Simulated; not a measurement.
## BaH2 with an H vacancy — gradients around a point defect

Defect: an H vacancy, cell charge +1, 23 atoms; a supercell of BaH2 (space group Pnma) built from a COD entry, with the ions relaxed around the defect (PBE).

Space group Cm (No. 8); a = 13.5840, b = 8.3360, c = 10.3865 Å, β = 130.84°.

| site | Wyckoff | site symmetry | x | y | z |
| --- | --- | --- | --- | --- | --- |
| Ba1 | 2a | m | 0.0670 | 0.5000 | 0.1133 |
| Ba2 | 2a | m | 0.5436 | 0.5000 | 0.1052 |
| Ba3 | 4b | 1 | 0.8089 | 0.2471 | 0.6105 |
| Ba5 | 2a | m | 0.4387 | 0.0000 | 0.4035 |
| Ba6 | 2a | m | 0.4465 | 0.5000 | 0.3938 |
| Ba7 | 4b | 1 | 0.6964 | 0.2460 | 0.8830 |
| H9 | 2a | m | 0.0315 | 0.0000 | 0.8294 |
| H10 | 2a | m | 0.0224 | 0.5000 | 0.8028 |
| H11 | 4b | 1 | 0.5364 | 0.2249 | 0.3025 |
| H13 | 2a | m | 0.7029 | 0.0000 | 0.6914 |
| H14 | 2a | m | 0.7054 | 0.5000 | 0.6948 |
| H15 | 4b | 1 | 0.2332 | 0.2349 | 0.1767 |
| H17 | 2a | m | 0.3310 | 0.5000 | 0.0720 |
| H18 | 4b | 1 | 0.4829 | 0.2526 | 0.5737 |
| H20 | 2a | m | 0.2738 | 0.5000 | 0.4293 |
| H21 | 2a | m | 0.7530 | 0.5000 | 0.4262 |
| H22 | 4b | 1 | 0.9117 | 0.2594 | 0.9296 |

One atom of each set is listed; the run and its k-mesh use a cell of 23 atoms with edges of 8.89, 10.39, 7.97 Å.

The vacancy sits at fractional position (0.8453, 0.5000, 0.0865).

The numbers come from a DFT calculation (PBE, plane waves and PAW, scalar-relativistic, 420 eV cutoff, Γ-centred 3×3×3 k-points, Fermi–Dirac smearing 0.01 eV, cell charge +1).

Conventions: |V_zz| ≥ |V_yy| ≥ |V_xx|, η = (V_xx − V_yy)/V_zz, C_Q = eQV_zz/h.

Moments used: Q(137Ba) = 236.0 mb; Q(2H) = 2.858 mb.

The last gradient column comes from a run on the pure host: its own cell of 12 atoms at the same lattice, PBE, 4×7×4 k-points, ions relaxed with PBE. Small differences can come from the two k-meshes.

Q: List the sites by distance from the defect with their parameters.

A: The run is not spin-polarised.

| site | atoms alike | distance (Å) | to the next image (Å) | V_zz (10²¹ V/m²) | η | C_Q (MHz) | V_zz (η) in the pure host |
| --- | --- | --- | --- | --- | --- | --- | --- |
| Ba5 | 1 | 2.64 | 6.85 | 7.72 | 0.86 | 44.0 | 5.16 (0.81) |
| Ba7 | 2 | 2.73 | 6.45 | 10.23 | 1.00 | 58.4 | 5.16 (0.81) |
| H11 | 2 | 2.77 | 6.34 | -0.047 | 0.15 | -0.003 | -0.026 (0.38) |
| Ba1 | 1 | 2.84 | 5.75 | 13.66 | 0.32 | 77.9 | 5.16 (0.81) |
| H15 | 2 | 2.98 | 5.20 | -0.033 | 0.92 | -0.002 | -0.026 (0.38) |
| H22 | 2 | 3.07 | 5.43 | 0.058 | 0.43 | 0.004 | 0.056 (0.56) |
| H14 | 1 | 3.17 | 6.39 | -0.025 | 0.70 | -0.002 | -0.026 (0.38) |
| H9 | 1 | 3.23 | 6.30 | -0.043 | 0.24 | -0.003 | -0.026 (0.38) |
| H17 | 1 | 4.17 | 4.17 | 0.078 | 0.90 | 0.005 | 0.056 (0.56) |
| H10 | 1 | 4.87 | 5.33 | -0.049 | 0.46 | -0.003 | -0.026 (0.38) |
| Ba3 | 2 | 5.09 | 5.36 | 6.21 | 0.69 | 35.4 | 5.16 (0.81) |

The nearest sites are listed, then the nearest (where missing) and the farthest of each element: 11 of 17 sites, with |V_zz| up to 7.29 on the others.

Against the pure host, among the host's own atoms, the gradient tensor moves most on Ba7 at 2.73 Å, by 12.18 along its most changed direction (V_zz from 5.16 to 10.23, now along another axis); on Ba3, the farthest listed (5.09 Å), it moves by 1.32. On Ba5 and Ba7 the largest value lies along another axis than in the host, so the two V_zz can't be compared directly.

The defect repeats with the cell of 23 atoms, so it feels its images. H17, H10 and Ba3 lie about as near to a second image as to the first, so V_zz and η there (zeros too) aren't those beside a lone defect. A uniform background compensates the cell's charge. Without spin–orbit coupling (the program notes it for Ba) the gradients can shift by some per cent, and by up to a factor of two, as the program warns. Where η is near 1 the sign of V_zz means little.

Timing: of two timed runs behind this (inputs of 12 to 23 atoms), the shorter needed 65 s of wall time and the longer 2.7 min, on one thread of Arm Neoverse V1 or Arm Neoverse V2. Launch command of the longer: `dft run input.yaml --threads 1 --pin off --max-ram 2560MiB --backend cpu --events-out ev --progress --plain --runs-dir out`. The machines were shared, and the program was a development build.
